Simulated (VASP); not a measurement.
The system is WO2.

```
W O
1.0
     3.21256    0.00000    0.00000
     0.00000    4.83701    0.00000
    -3.17788    0.00000    4.80445
W O
2 4
Cartesian
  0.0000 2.4185 0.0000
  -1.5889 0.0000 2.4022
  1.6250 3.3750 0.9803
  -0.0013 0.9565 1.4219
  -1.5903 1.4621 3.8241
  0.0360 3.8806 3.3826
```

The cell comes from a database or a generator and needn't be the stable form of this composition.

| Item | Value |
| --- | --- |
| Program | VASP 6.6.1 |
| Task | relaxation of cell and atoms |
| Functional | LDA |
| Potentials or basis | VASP PAW LDA potentials, release 64 (W_sv, O) |
| Cutoff | 600 eV |
| k mesh | 14 × 8 × 8 |
| Occupations | gaussian, width 0.1 eV |
| Spin | no spin polarisation |

At the start: pressure -29.4 GPa; volume 12.44 Å³/atom.

**Question.** How do energy, volume and symmetry change on relaxing?

**Answer.** Over 34 steps the energy falls by 374.7 meV/atom and the volume is 10.82 Å³/atom (-13.1 %); space group P4_2/mnm (No. 136, to 0.05 Å).

Step by step:
```
step  energy change (eV)  largest force (eV/Å)  pressure (GPa)  volume (Å³)
   1              0.0000                0.1989          -29.37        74.66
   2              2.9292                5.0098          124.99        52.45
   3             -1.1245                0.9616            0.70        65.89
   4             -1.1312                1.0295            3.02        65.43
   5             -1.1320                1.0573            3.95        65.25
   6             -1.7067                1.0721            3.54        65.01
   7             -1.1436                1.0212           10.48        62.97
   8             -2.1078                0.6310            3.17        64.63
   9             -2.1708                0.3791            4.22        64.09
  10             -2.1997                0.4273            3.62        64.31
  11             -2.1445                0.4753           -9.54        66.82
  12             -2.2415                0.0874           -2.07        65.28
  13             -2.2359                0.1410            3.22        64.26
  14             -2.2471                0.0455            0.06        64.86
  15             -2.2471                0.0458            0.09        64.85
  16             -2.2475                0.0225           -0.01        64.88
  17             -2.2475                0.0241           -0.04        64.89
  18             -2.2476                0.0170            0.05        64.87
  19             -2.2476                0.0165            0.11        64.86
  20             -2.2477                0.0169            0.05        64.88
  21             -2.2478                0.0205           -0.19        64.92
  22             -2.2478                0.0186           -0.10        64.90
  23             -2.2479                0.0153            0.10        64.86
  24             -2.2479                0.0132            0.08        64.87
  25             -2.2480                0.0117           -0.01        64.89
  26             -2.2480                0.0280           -0.19        64.92
  27             -2.2481                0.0161           -0.07        64.90
  28             -2.2481                0.0130           -0.05        64.89
  29             -2.2482                0.0065            0.03        64.88
  30             -2.2482                0.0067            0.05        64.88
  31             -2.2482                0.0068            0.05        64.88
  32             -2.2482                0.0058            0.01        64.89
  33             -2.2482                0.0051           -0.04        64.90
  34             -2.2482                0.0033           -0.04        64.90
```

Final structure:
```
W O
1.0
     2.66356    0.00000   -0.01166
     0.00000    4.93618    0.00000
    -2.64099    0.00000    4.94748
W O
2 4
Cartesian
  0.0000 2.4681 0.0000
  -1.3205 0.0000 2.4737
  1.3363 3.5523 1.0775
  0.0068 1.0842 1.3846
  -1.3137 1.3838 3.8583
  0.0158 3.8519 3.5512
```

Time and hardware: the LDA cell relaxation behind this (6 atoms in its input) took 2 h of wall time on one MPI rank of AMD EPYC 9R45 (Zen 5). Launch command: `mpirun -np 1 vasp_std > vasp.out`. The host was shared with other jobs, which can slow a run.
